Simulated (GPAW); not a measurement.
A run of GPAW 26.7.0 is set up as follows.

File run.py:

```python
from ase import Atoms
from ase.dft.bandgap import bandgap
from ase.io import write
from ase.units import GPa
from gpaw import GPAW, PW

atoms = Atoms(['Pb', 'Zr', 'O', 'O', 'O'],
              cell=[[4.208933, 0.0, 0.0],
                    [0.0, 4.208933, 0.0],
                    [0.0, 0.0, 4.208933]],
              scaled_positions=[[0.5, 0.5, 0.5],
                                [0.0, 0.0, 0.0],
                                [0.0, 0.5, 0.0],
                                [0.0, 0.0, 0.5],
                                [0.5, 0.0, 0.0]],
              pbc=True)

calc = GPAW(mode=PW(600),
            xc='PBE',
            kpts={'size': (5, 5, 5), 'gamma': True},
            occupations={'name': 'fermi-dirac', 'width': 0.05},
            nbands=38,
            maxiter=120,
            txt='gpaw.txt')
atoms.calc = calc
energy = atoms.get_potential_energy()
forces = atoms.get_forces()
stress = atoms.get_stress()
calc.write('gs.gpw')
write('result.traj', atoms)
print(f'Energy: {energy:.6f} eV')
print('Forces (eV/A):')
print(forces.round(4))
print('Stress (GPa):', (stress / GPa).round(3))
print('Fermi level:', round(calc.get_fermi_level(), 4), 'eV')
print(f'Gap: {bandgap(calc)[0]:.4f} eV, direct: {bandgap(calc, direct=True)[0]:.4f} eV')
```

Potentials or basis: GPAW PAW data sets (gpaw-data 1.2.1), pw.

Launch:

```bash
$ OMP_NUM_THREADS=1 python run.py
```

Q: Estimate the pressure.

A: -7.1 GPa.

Q: What does it give for the band gap on the k mesh?

A: 2.77 eV, indirect (least direct gap 3.02 eV).

Caveat: the cutoff is short for stress and forces, so pressures can be off by a GPa or more; spin-orbit coupling is left out, which as a rule narrows the gap of such compounds by several tenths of an eV; an odd mesh through Γ misses points on the zone boundary, where band edges often lie.

Run time: the PBE single point behind this (5 atoms in its input) needed 17 s on one thread of Intel Xeon Platinum 8488C (Sapphire Rapids). The host was shared, so the time is rough.
